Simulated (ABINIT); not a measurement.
MnAu:

```xyz
2
Lattice="3.1887 0.0000 0.0000 0.0000 3.1887 0.0000 0.0000 0.0000 3.3099" Properties=species:S:1:pos:R:3 pbc="T T T"
Au    0.0000    0.0000    0.0000
Mn    1.5944    1.5944    1.6549
```

The cell comes from a database or a generator and needn't be the stable form of this composition.

* Program: ABINIT 10.8.3 (patched build)
* Task: relaxation of cell and atoms
* Functional: PBEsol
* Potentials or basis: JTH PAW PBE v2.0
* Cutoff: 707 eV
* k mesh: 7 × 7 × 7
* Occupations: fermi-dirac, width 0.05 eV
* Spin: collinear spin, ferromagnetic start
* Starting moments: [0.0, 4.0] μB

At the start: pressure -6.7 GPa; volume 16.83 Å³/atom.

Task: How do energy, volume and symmetry change on relaxing?

Result: Over 8 steps the energy falls by 24.2 meV/atom and the volume is 15.87 Å³/atom (-5.7 %); space group Pm-3m (No. 221, to 0.05 Å); moment 4.21 μB per cell.

The path:
```tsv
step	energy change (eV)	largest force (eV/Å)	pressure (GPa)	volume (Å³)
1	0.0000	0.0000	-6.66	33.65
2	-0.0247	0.0000	-4.53	32.97
3	-0.0449	0.0000	0.47	31.61
4	-0.0452	0.0000	0.14	31.69
5	-0.0464	0.0000	-0.42	31.84
6	-0.0476	0.0000	-0.81	31.96
7	-0.0481	0.0000	-0.48	31.87
8	-0.0483	0.0000	0.01	31.75
```

Final structure:
```
CELL_PARAMETERS angstrom
3.16620 0.00000 0.00000
0.00000 3.16620 0.00000
0.00000 0.00000 3.16705
ATOMIC_POSITIONS crystal
Au 0.00000 0.00000 0.00000
Mn 0.50000 0.50000 0.50000
```

Caveat: the PAW data sets were made with another functional, which shifts forces and pressure a little.

Timing: a run of the PBEsol cell relaxation behind this (2 atoms in its input) took 4.8 min on 4 MPI ranks of Arm Neoverse V2. The command was `mpirun --bind-to none -np 4 abinit run.abi > log 2>&1`. The host was shared, so the time is rough.
